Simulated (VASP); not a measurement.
TiOs:

```
Os Ti
1.0
     3.08000    0.00000    0.00000
     0.00000    3.08000    0.00000
     0.00000    0.00000    3.08000
Os Ti
1 1
Direct
  0.00000 0.00000 0.00000
  0.50000 0.50000 0.50000
```

* Program: VASP 6.6.1
* Task: single point
* Functional: PBE
* Potentials or basis: VASP PAW PBE potentials, release 64 (Os, Ti_sv)
* Cutoff: 520 eV
* k mesh: 9 × 9 × 9
* Occupations: fermi-dirac, width 0.05 eV
* Spin: no spin polarisation

On this cell: pressure 3.5 GPa; largest force zero by symmetry; band gap on the k mesh none (metal or under the smearing width).

The same run follows on a disturbed copy (atoms moved at random, drawn with an rms of 0.05 Å):

```
Os Ti
1.0
     3.08000    0.00000    0.00000
     0.00000    3.08000    0.00000
     0.00000    0.00000    3.08000
Os Ti
1 1
Direct
  0.01376 0.01004 0.00336
  0.47729 0.51342 0.48731
```

Problem. What does the disturbed cell give?

Solution. The energy (extrapolated to zero smearing) moves by +27.5 meV/atom; pressure 4.9 GPa; largest force 0.901 eV/Å; band gap on the k mesh none (metal or under the smearing width).

Forces on the atoms (eV/Å):
```
Os  -0.819  0.077 -0.366
Ti   0.819 -0.077  0.366
```

Stress tensor (GPa, compression positive):
```
 4.47 -0.11  0.50
-0.11  5.18 -0.05
 0.50 -0.05  5.04
```

Run times: of two timed runs behind this (PBE single point; inputs of 2 atoms), the shorter needed 15 s of wall time and the longer 1.9 min, on one MPI rank of Intel Xeon Platinum 8488C (Sapphire Rapids). Launch command: `mpirun -np 1 vasp_std > vasp.out`. The hosts were shared with other jobs.
